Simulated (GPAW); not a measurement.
Crystal: CuCl.

```
Cu Cl
1.0
     1.91716    1.10687    3.06856
    -1.91716    1.10687    3.06856
     0.00000   -2.21374    3.06856
Cu Cl
1 1
Direct
  0.98729 0.98729 0.98729
  0.24571 0.24571 0.24571
```

The cell is a database's computed one.

Program: GPAW 26.7.0. Alike in all runs: task dielectric tensor; potentials or basis GPAW PAW data sets (gpaw-data 1.2.1), pw; no spin polarisation; cell as given; k mesh 7 × 7 × 7; cutoff (eV) 500; smearing fermi-dirac 0.001 eV.

Problem. Order these runs on this cell by their band gap on the k mesh, lowest first.
A. level PBE+U; U Cu d U = 8.0 eV
B. level PBE
C. level PBE+U; U Cu d U = 2.0 eV

Solution. B (0.54 eV), C (0.96 eV), A (2.22 eV).

Caveats: the long-wavelength limit can be off by several per cent where d states take part; an odd mesh through Γ misses points on the zone boundary, where band edges often lie; response on these states lacks terms of the Hamiltonian (some runs); the gap is small at this level, which inflates the dielectric constant (some runs).

Cost: 3 timed runs behind this (inputs of 2 atoms) took 4.8 to 6.2 min of wall time each, on one thread of Intel Xeon at 2.5 GHz (Skylake/Cascade Lake). The hosts were shared, so the times are rough.
